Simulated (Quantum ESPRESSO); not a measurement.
# KNbO3 (Pm-3m) in Quantum ESPRESSO: notebook

One crystal, KNbO3, is run at these levels: PBEsol+U, rev-vdW-DF2, vdW-DF-cx, RPBE, PBEsol; tasks: Hubbard U by linear response, phonons, dielectric tensor.

Program: Quantum ESPRESSO 7.5. These are calculated values, not measurements. Logs are shortened: lines on timing, memory, paths and dates and some standing lists are left out, and cuts for length are marked.

**1. The crystal as given**

The structure is cubic, space group Pm-3m (No. 221). The conventional cell has a = 4.029 Å, b = 4.029 Å, c = 4.029 Å, α = 90.00°, β = 90.00°, γ = 90.00°. Around Nb (site symmetry m-3m) lie 6 O at 2.01 Å. K (site symmetry m-3m) has 12 O at 2.85 Å as nearest neighbours. O (site symmetry 4/mmm) has 2 Nb at 2.01 Å as nearest neighbours.

Measurements of this composition are mostly on another form, of space group No. 38.

**2. Hubbard U by linear response, PBEsol+U**

pw.in

```
&CONTROL
  calculation = 'scf'
  prefix = 'pwscf'
  outdir = './tmp'
  pseudo_dir = './pseudo'
  tprnfor = .true.
  tstress = .true.
  disk_io = 'low'
/
&SYSTEM
  ibrav = 0
  nat = 5
  ntyp = 3
  ecutwfc = 84
  nbnd = 31
  occupations = 'smearing'
  smearing = 'fd'
  degauss = 0.00367493
/
&ELECTRONS
  conv_thr = 1d-09
  electron_maxstep = 120
  mixing_beta = 0.3
/
ATOMIC_SPECIES
Nb    92.9064 Nb.upf
K     39.0983 K.upf
O     15.9990 O.upf
CELL_PARAMETERS angstrom
   4.0291827800    0.0000000000    0.0000000000
   0.0000000000    4.0291827800    0.0000000000
   0.0000000000    0.0000000000    4.0291827800
ATOMIC_POSITIONS crystal
Nb     0.5000000000    0.5000000000    0.5000000000
K      0.0000000000    0.0000000000    0.0000000000
O      0.5000000000    0.5000000000    0.0000000000
O      0.5000000000    0.0000000000    0.5000000000
O      0.0000000000    0.5000000000    0.5000000000
K_POINTS automatic
6 6 6 0 0 0
HUBBARD {atomic}
U Nb-4d 0.0001
```

scf2.in

```
&CONTROL
  calculation = 'scf'
  prefix = 'pwscf'
  outdir = './tmp'
  pseudo_dir = './pseudo'
  tprnfor = .true.
  tstress = .true.
  disk_io = 'low'
/
&SYSTEM
  ibrav = 0
  nat = 5
  ntyp = 3
  ecutwfc = 84
  nbnd = 31
  occupations = 'fixed'
/
&ELECTRONS
  conv_thr = 1d-13
  electron_maxstep = 120
  mixing_beta = 0.3
  startingpot = 'file'
  startingwfc = 'file'
/
ATOMIC_SPECIES
Nb    92.9064 Nb.upf
K     39.0983 K.upf
O     15.9990 O.upf
CELL_PARAMETERS angstrom
   4.0291827800    0.0000000000    0.0000000000
   0.0000000000    4.0291827800    0.0000000000
   0.0000000000    0.0000000000    4.0291827800
ATOMIC_POSITIONS crystal
Nb     0.5000000000    0.5000000000    0.5000000000
K      0.0000000000    0.0000000000    0.0000000000
O      0.5000000000    0.5000000000    0.0000000000
O      0.5000000000    0.0000000000    0.5000000000
O      0.0000000000    0.5000000000    0.5000000000
K_POINTS automatic
6 6 6 0 0 0
HUBBARD {atomic}
U Nb-4d 0.0001
```

hp.in

```
&INPUTHP
  prefix = 'pwscf'
  outdir = './tmp'
  nq1 = 1
  nq2 = 1
  nq3 = 1
  conv_thr_chi = 1d-06
  niter_max = 80
  iverbosity = 1
  alpha_mix(1) = 0.3
/
```

Potentials or basis: PseudoDojo 0.4.1 SR PBEsol standard.

The run is started by

```
> OMP_NUM_THREADS=1 pw.x -in pw.in > pw.out
> OMP_NUM_THREADS=1 pw.x -in scf2.in > scf2.out
> OMP_NUM_THREADS=1 hp.x -in hp.in > hp.out
```

pw.out:

```text
This program is part of the open-source Quantum ESPRESSO suite
     for quantum simulation of materials; please cite
[... 9 lines left out ...]
     --------------------
     sticks:   dense  smooth     PW     G-vecs:    dense   smooth      PW
     Sum        1565    1565    437                45961    45961    7123

     Using Slab Decomposition

     bravais-lattice index     =            0
     lattice parameter (alat)  =       7.6141  a.u.
     unit-cell volume          =     441.4154 (a.u.)^3
     number of atoms/cell      =            5
     number of atomic types    =            3
     number of electrons       =        40.00
     number of Kohn-Sham states=           31
     kinetic-energy cutoff     =      84.0000  Ry
     charge density cutoff     =     336.0000  Ry
     scf convergence threshold =      1.0E-09
     mixing beta               =       0.3000
     number of iterations used =            8  plain     mixing
     Exchange-correlation= PBESOL
                           (   1   4  10   8   0   0   0)
     Hubbard projectors: atomic
     Hubbard parameters of DFT+U (Dudarev formulation) in eV:
     U(Nb-4d) =  0.0001

     Internal variables: lda_plus_u =T, lda_plus_u_kind = 0

     Internal variables: orbital_resolved =F, hub_pot_fix =F, apply_U = F

     celldm(1)=   7.614052  celldm(2)=   0.000000  celldm(3)=   0.000000
     celldm(4)=   0.000000  celldm(5)=   0.000000  celldm(6)=   0.000000

     crystal axes: (cart. coord. in units of alat)
               a(1) = (   1.000000   0.000000   0.000000 )
               a(2) = (   0.000000   1.000000   0.000000 )
               a(3) = (   0.000000   0.000000   1.000000 )

     reciprocal axes: (cart. coord. in units 2 pi/alat)
               b(1) = (  1.000000  0.000000  0.000000 )
               b(2) = (  0.000000  1.000000  0.000000 )
               b(3) = (  0.000000  0.000000  1.000000 )

     PseudoPot. # 1 for Nb read from file:
     Nb.upf
     Pseudo is Norm-conserving + core correction, Zval = 13.0
     Generated using ONCVPSP code by D. R. Hamann
     Using radial grid of 1660 points,  6 beta functions with:
                l(1) =   0
                l(2) =   0
                l(3) =   1
                l(4) =   1
                l(5) =   2
                l(6) =   2

     PseudoPot. # 2 for K  read from file:
     K.upf
     Pseudo is Norm-conserving + core correction, Zval =  9.0
     Generated using ONCVPSP code by D. R. Hamann
     Using radial grid of 2250 points,  6 beta functions with:
                l(1) =   0
                l(2) =   0
                l(3) =   1
                l(4) =   1
                l(5) =   2
                l(6) =   2

     PseudoPot. # 3 for O  read from file:
     O.upf
     Pseudo is Norm-conserving + core correction, Zval =  6.0
     Generated using ONCVPSP code by D. R. Hamann
     Using radial grid of  936 points,  5 beta functions with:
[... 42 lines left out ...]
        k(   19) = (   0.3333333  -0.5000000  -0.5000000), wk =   0.0555556
        k(   20) = (  -0.5000000  -0.5000000  -0.5000000), wk =   0.0092593

     Dense  grid:    45961 G-vectors     FFT dimensions: (  45,  45,  45)

     Initial potential from superposition of free atoms

     starting charge      39.9789, renormalised to      40.0000

     STARTING HUBBARD OCCUPATIONS:

     =================== HUBBARD OCCUPATIONS ===================
     ------------------------ ATOM    1 ------------------------
     Tr[ns(  1)] =   4.00000
     eigenvalues:
       0.400  0.400  0.400  0.400  0.400
     eigenvectors (columns):
       1.000  0.000  0.000  0.000  0.000
       0.000  1.000  0.000  0.000  0.000
       0.000  0.000  1.000  0.000  0.000
       0.000  0.000  0.000  1.000  0.000
       0.000  0.000  0.000  0.000  1.000
     occupation matrix ns (before diag.):
       0.400  0.000  0.000  0.000  0.000
       0.000  0.400  0.000  0.000  0.000
       0.000  0.000  0.400  0.000  0.000
       0.000  0.000  0.000  0.400  0.000
       0.000  0.000  0.000  0.000  0.400

     Number of occupied Hubbard levels =    4.0000

     Atomic wfc used for Hubbard projectors are NOT orthogonalized

     Starting wfcs are   27 randomized atomic wfcs +    4 random wfcs

     Self-consistent Calculation

     iteration #  1     ecut=    84.00 Ry     beta= 0.30
     Davidson diagonalization with overlap
     ethr =  1.00E-02,  avg # of iterations =  6.5

     =================== HUBBARD OCCUPATIONS ===================
     ------------------------ ATOM    1 ------------------------
     Tr[ns(  1)] =   3.70414
     eigenvalues:
       0.288  0.288  0.288  0.494  0.494
     eigenvectors (columns):
       0.000  0.000  0.000 -0.217 -0.976
       0.232 -0.225  0.946  0.000  0.000
       0.658 -0.680 -0.323  0.000 -0.000
      -0.000 -0.000 -0.000  0.976 -0.217
      -0.716 -0.698  0.009 -0.000 -0.000
     occupation matrix ns (before diag.):
[... 88 lines left out ...]
     iteration # 13     ecut=    84.00 Ry     beta= 0.30
     Davidson diagonalization with overlap
     ethr =  5.32E-12,  avg # of iterations =  2.5

     End of self-consistent calculation

     =================== HUBBARD OCCUPATIONS ===================
     ------------------------ ATOM    1 ------------------------
     Tr[ns(  1)] =   5.32121
     eigenvalues:
       0.481  0.481  0.481  0.608  0.608
     eigenvectors (columns):
      -0.000 -0.000 -0.000  0.134 -0.991
      -0.242 -0.970 -0.012 -0.000  0.000
      -0.634  0.149  0.759 -0.000  0.000
       0.000  0.000  0.000 -0.991 -0.134
       0.735 -0.191  0.651  0.000 -0.000
     occupation matrix ns (before diag.):
       0.608 -0.000 -0.000  0.000  0.000
      -0.000  0.481 -0.000  0.000  0.000
      -0.000 -0.000  0.481  0.000  0.000
       0.000  0.000  0.000  0.608 -0.000
[... 132 lines left out ...]
   -46.7607 -22.9811 -22.9811 -22.9499 -18.9929  -7.8112  -7.5364  -7.5364
    -2.8340  -2.8340  -2.8141   2.8210   3.1325   4.0068   4.1117   4.4307
     4.4307   7.8451   7.8451   8.0838  12.9295  12.9295  13.2735  16.9381
    17.3531  17.3531  17.9822  18.7485  18.8650  19.5431  20.1991

          k =-0.5000-0.5000-0.5000 (  5832 PWs)   bands (ev):

   -46.7602 -22.9799 -22.9799 -22.9799 -18.9894  -7.5163  -7.5163  -7.5163
    -2.8935  -2.8935  -2.8935   2.8245   2.8245   3.5807   4.2577   4.2577
     4.2577   8.0931   8.0931   8.0931  13.2996  13.2996  13.2996  16.8707
    16.8707  16.8707  18.5840  18.7511  18.7511  20.1183  20.1183

     the Fermi energy is     8.8401 ev

!    total energy              =    -283.86858389 Ry
     estimated scf accuracy    <          1.0E-10 Ry
     smearing contrib. (-TS)   =      -0.00000000 Ry
     internal energy E=F+TS    =    -283.86858389 Ry

     The total energy is F=E-TS. E is the sum of the following terms:
     one-electron contribution =     -72.85170597 Ry
     hartree contribution      =      57.55293017 Ry
     xc contribution           =     -63.30940273 Ry
     ewald contribution        =    -205.26041437 Ry
     Hubbard energy            =       0.00000901 Ry

     convergence has been achieved in  13 iterations

     Forces acting on atoms (cartesian axes, Ry/au):

     atom    1 type  1   force =     0.00000000    0.00000000    0.00000000
     atom    2 type  2   force =     0.00000000    0.00000000    0.00000000
     atom    3 type  3   force =     0.00000000    0.00000000    0.00000000
     atom    4 type  3   force =     0.00000000    0.00000000    0.00000000
     atom    5 type  3   force =     0.00000000    0.00000000    0.00000000

     Total force =     0.000000     Total SCF correction =     0.000000

     Computing stress (Cartesian axis) and pressure

          total   stress  (Ry/bohr**3)                   (kbar)     P=      -59.34
  -0.00040339   0.00000000   0.00000000          -59.34        0.00        0.00
   0.00000000  -0.00040339   0.00000000            0.00      -59.34        0.00
   0.00000000   0.00000000  -0.00040339            0.00        0.00      -59.34

=------------------------------------------------------------------------------=
   JOB DONE.
=------------------------------------------------------------------------------=
```

scf2.out:

```text
This program is part of the open-source Quantum ESPRESSO suite
     for quantum simulation of materials; please cite
[... 9 lines left out ...]
     --------------------
     sticks:   dense  smooth     PW     G-vecs:    dense   smooth      PW
     Sum        1565    1565    437                45961    45961    7123
[... 384 lines left out ...]
  -0.00040336   0.00000000   0.00000000          -59.34        0.00        0.00
   0.00000000  -0.00040336   0.00000000            0.00      -59.34        0.00
   0.00000000   0.00000000  -0.00040336            0.00        0.00      -59.34

=------------------------------------------------------------------------------=
   JOB DONE.
=------------------------------------------------------------------------------=
```

It took 3.7 min on 1 thread of Arm Neoverse V1, shared host; peak memory 0.14 GiB.

Results:

```
Free energy                    : -3862.2288 eV
Pressure                       : -5.9 GPa
Band gap on the k mesh         : 1.47 eV, indirect (least direct gap 2.13 eV)
Hubbard U from linear response : 2.55 eV
```

Levels at points of the mesh, in eV from the valence-band top:
```
              k point  band 17  band 18  band 19  band 20  band 21  band 22  band 23  band 24
   (0.00, 0.00, 0.00)    -1.04    -0.66    -0.66    -0.66     1.47     1.47     1.47     5.20
  (0.00, 0.00, -0.50)    -2.08    -1.48    -0.86    -0.86     1.58     4.05     4.05     5.22
 (0.00, -0.50, -0.50)    -1.55    -1.40    -1.40    -0.04     4.08     4.08     5.10     6.47
(-0.50, -0.50, -0.50)    -3.84     0.00     0.00     0.00     5.21     5.21     5.21     8.78
```

Eigenvalues of the final occupation matrices:
| site | spin | trace | eigenvalues |
| --- | --- | --- | --- |
| Nb 1 4d | each | 2.66 | 0.48 0.48 0.48 0.61 0.61 |

Hubbard U from linear response:
| site | manifold | U (eV) |
| --- | --- | --- |
| 1 | Nb-4d | 2.55 |
On the first site the bare response is -0.501 and the screened one -0.220 eV⁻¹.

Caveat: the computed U isn't converged in cell size.

(Continued in part 2 of 4.)
